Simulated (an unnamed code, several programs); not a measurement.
LuVO₄ (I4_1/a) from a database structure, relaxed with PBE in the unnamed code (plane waves, PAW): it is tetragonal, I4_1/a (No. 88); conventional cell a = 5.013 Å, c = 11.131 Å, 11.66 Å³ an atom. Around Lu lie 8 O at 2.32–2.37 Å; around V lie 4 O at 1.74 Å; around O lie 1 V at 1.74 Å and 2 Lu at 2.32–2.37 Å. The cell was then scaled with its shape and fractional coordinates held, which makes it stiffer than a relaxed compression. The values are computed, spin-unpolarised, and not measurements.

| V (Å³/atom) | E (meV/atom) |
| --- | --- |
| 10.956 | 28.34 |
| 11.656 | 0.00 |
| 12.005 | 6.01 |
| 12.355 | 22.93 |

Task: Pass a cubic E = c₀ + c₁u + c₂u² + c₃u³, with u = V − 11.743 Å³, through these points.

Result: c₀ = 0.38, c₁ = +8.797, c₂ = 50.423, c₃ = -7.4960 (meV and Å³).

Task: Where is the minimum, and what bulk modulus follows?

Result: dE/du = 0 at u = -0.086, so V₀ = 11.66 Å³. B = V₀ d²E/dV² = 11.66 × (2c₂ + 6c₃u) = 11.66 × 104.696 = 1220 meV/Å³, and 1 meV/Å³ is 0.16022 GPa: 196 GPa. A third-order Birch-Murnaghan fit to all five points gives 11.66 Å³ and 194 GPa.

Task: Predict the energy and the pressure at the withheld volume, 11.306 Å³.

Result: With u = -0.437: E ≈ 6.79 meV and P = −dE/dV ≈ +6.34 GPa. The run gives 6.71 meV and, from its stress, +6.31 GPa.

Time and hardware: 5 of the runs behind this (PBE single point; inputs of 12 atoms) took 14 to 16 s of wall time each (median 15 s), on 2 threads of Arm Neoverse V1. Launch command: `dft run input.yaml --threads 2 --pin off --max-ram 3686MiB --backend cpu --events-out ev --progress --plain --runs-dir out`. The hosts were shared, and the unnamed code was a development build.
